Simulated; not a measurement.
## How fast does Cr move in AlN?

Computed with an electronic-structure code, DFT PBE, scalar-relativistic, plane waves, PAW. (420 eV cutoff, 2×2×2 k-mesh, shifted by half a step, Gaussian smearing of 0.02 eV, no spin polarisation)

Host crystal, relaxed:

```xyz
2
Lattice="0.0000 2.2016 2.2016 2.2016 0.0000 2.2016 2.2016 2.2016 0.0000" Properties=species:S:1:pos:R:3 pbc="T T T"
Al    0.0000    0.0000    0.0000
N     3.3024    3.3024    3.3024
```

In a supercell of 32 host sites, Cr trades places with a neighbouring Al vacancy, moving 3.14 Å. Climbing-image nudged elastic band at fixed cell; the order of the saddle wasn't checked, and the small cell leaves errors of about a tenth of an eV.

```tsv
image	path (Å)	E − E(0) (eV)
0	0.00	0.000
1	0.65	1.255
2	1.29	2.200
3	1.94	2.488
4	2.58	2.200
5	3.23	1.253
6	3.88	0.000
```

Q: What are the barriers forward and back, and what attempt frequency does the shape suggest?

A: Forward 2.49 eV, back 2.49 eV, the ends being level. For a sinusoidal profile E_b sin²(πx/l), with the Cr atom alone moving, ν = (1/l)√(E_b/2m) = 4.8×10¹² s⁻¹, within an order of magnitude of the customary 10¹³ s⁻¹; a true prefactor needs the vibrations at the minimum and at the saddle.

Q: With ν = 10¹³ s⁻¹, how often does the exchange happen at 300, 600 and 1000 K once atom and vacancy are neighbours, taking the host as solid throughout? Does that give the diffusivity?

A: k = ν exp(−E_b/k_BT):
```tsv
T (K)	k (1/s)	wait (s)
300	1.6×10⁻²⁹	6.2×10²⁸
600	1.3×10⁻⁸	7.9×10⁷
1000	2.9	0.34
```

No. The atom can jump only when a vacancy is beside it, so where vacancies are thermal the activation energy of diffusion adds the vacancy's formation energy less any binding to Cr; where doping, quenching or off-stoichiometry fixes their number, it doesn't. And repeated exchanges only swap the two back and forth: Cr gets on when the vacancy moves round it by other jumps, which the correlation factor counts. An error of 0.1 eV in the barrier changes k by a factor of 48 at 300 K and 3.2 at 1000 K.

Cost: 1 run of about 3.1 core-minutes, on AMD EPYC 9R45 (Zen 5) (shared hosts).